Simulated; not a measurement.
TiAs:

```
As Ti
1.0
     3.65000    0.00000    0.00000
    -1.82500    3.16099    0.00000
     0.00000    0.00000   12.30000
As Ti
4 4
Direct
  0.66667 0.33333 0.25000
  0.33333 0.66667 0.75000
  0.00000 0.00000 0.50000
  0.00000 0.00000 0.00000
  0.66667 0.33333 0.87500
  0.33333 0.66667 0.37500
  0.66667 0.33333 0.62500
  0.33333 0.66667 0.12500
```

Base run:

* Program: an electronic-structure code
* Functional: LDA
* Potentials or basis: built-in PAW
* Cutoff: 420 eV (not typed: the program's choice for these potentials)
* k mesh: 8 × 8 × 3
* Occupations: fermi-dirac, width 0.05 eV
* Spin: no spin polarisation

Its results: band gap on the k mesh none (metal or under the smearing width); pressure -9.1 GPa; largest force 0.860 eV/Å.

Task: The run is repeated on the same cell with these changes: functional from LDA to r2SCAN; cutoff from 420 eV (not typed: the program's choice for these potentials) to 500 eV (not typed: the program's choice for these potentials). What comes out?

Result: Band gap on the k mesh none (metal or under the smearing width); pressure -2.6 GPa; largest force 0.843 eV/Å.

Caveats: the PAW data sets come from PBE, with cores solved anew for the run's functional, which leaves a small shift of forces and pressure.

Wall-clock times with 8 atoms in the input: LDA band structure, 20 s; r2SCAN band structure, 37 s. They ran on 4 threads of Intel Xeon at 2.5 GHz (Skylake/Cascade Lake). The times give a sense of scale, and aren't a controlled comparison. The hosts were shared, and the program was a development build.
